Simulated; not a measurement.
# TiMo: response to equal strain of all cell vectors

The task here is to estimate one member of a computed series from the others.

Method: DFT PBE, scalar-relativistic, plane waves, PAW.

2 further runs of the same task are left out: 2 set aside as unsound or not needed.

## Starting point

The structure is orthorhombic, space group Cmmm (No. 65). The conventional cell has a = 3.184 Å, b = 4.663 Å, c = 4.299 Å, α = 90.00°, β = 90.00°, γ = 90.00°. Ti (site symmetry mmm) has 4 Mo at 2.67 Å and 4 Ti at 2.82 Å as nearest neighbours. Mo (site symmetry mmm) has 4 Ti at 2.67 Å and 4 Mo at 2.82 Å as nearest neighbours.

Coordinates:

```cif
data_structure
_symmetry_space_group_name_H-M 'P 1'
_symmetry_Int_Tables_number 1
_cell_length_a 3.1841
_cell_length_b 4.6631
_cell_length_c 4.2990
_cell_angle_alpha 90.000
_cell_angle_beta 90.000
_cell_angle_gamma 90.000
_cell_volume 63.83
loop_
_atom_site_label
_atom_site_type_symbol
_atom_site_fract_x
_atom_site_fract_y
_atom_site_fract_z
_atom_site_occupancy
Ti1 Ti 0.50000 0.00000 0.50000 1
Ti2 Ti 0.00000 0.50000 0.50000 1
Mo1 Mo 0.00000 0.00000 0.00000 1
Mo2 Mo 0.50000 0.50000 0.00000 1
```

It goes back to an entry of the Materials Project, which need not be the stable form.

The unstrained cell comes from an earlier run at this level (4 atoms, E(σ→0) -14911.6882 eV, gap none (metal)).

The first run:

File input.yaml:

```yaml
crystal:
  lattice:
    - [3.1363199028, 0.0, 0.0]
    - [0.0, 4.5931191806, 0.0]
    - [0.0, 0.0, 4.2345240037]
  atoms:
    - { symbol: Ti, position: [0.5, 0.0, 0.5] }
    - { symbol: Ti, position: [0.0, 0.5, 0.5] }
    - { symbol: Mo, position: [0.0, 0.0, 0.0] }
    - { symbol: Mo, position: [0.5, 0.5, 0.0] }
basis:
  ecutwfc: 420
kpoints:
  mp_grid: { grid: [14, 10, 10] }
hamiltonian:
  xc: pbe
scf:
  occupations: { method: gaussian, width: 0.1 }
output:
  forces: true
  stress: true
  eigenvalues: true
```

Among the steps run: The cell strained by -1.5 %; The cell strained by +1.5 %; Strain -3.0 %; At +3.0 %; The cell strained by -4.5 %; At +4.5 %.

One of the session's tables, all rows but one given; the rest of the session is left out.

It belongs to the step «Energy and stress against strain (a metal throughout)». Lengths are those of the vectors of the cell that was run; stresses in GPa:

```
strain (%)  ΔE (meV/atom)  a (Å)  b (Å)  c (Å)
      -4.5          180.8  3.041  4.453  4.106
      -3.0              ?      ?      ?      ?
      -1.5           18.2  3.136  4.593  4.235
      +0.0            0.0  3.184  4.663  4.299
      +1.5           17.2  3.232  4.733  4.363
      +3.0           65.5  3.280  4.803  4.428
      +4.5          141.0  3.327  4.873  4.492
```

**Question.** Estimate the row for strain (%) = -3.0.

Worked estimate for «ΔE (meV/atom)». A straight line through the neighbours (-4.5, 180.8) and (-1.5, 18.2) gives 180.8 + (18.2 − 180.8) × (-3.0 + 4.5) / (-1.5 + 4.5) = 99.5; a parabola fitted to 3 rows on both sides gives 78.5.

**Answer.** ΔE (meV/atom): 76.8; a (Å): 3.089; b (Å): 4.523; c (Å): 4.170. In «ΔE (meV/atom)» the line misses by +22.7 and the parabola by +1.7.

ΔE is over the unstrained cell. Stress in GPa, positive in compression, on the Cartesian axes of the input. 

Wall-clock times: PBE single point (7 runs, 4 atoms), 16 to 21 s each on one thread (processor not recorded); PBE cell relaxation (2 atoms), 69 s on one thread of Arm Neoverse V2. Launch command of the longest: `dft run input.yaml --threads 1 --pin off --max-ram 2560MiB --backend cpu --events-out ev --progress --plain --runs-dir out`. This isn't a like-for-like benchmark. Some hosts were shared, and the program was a development build.
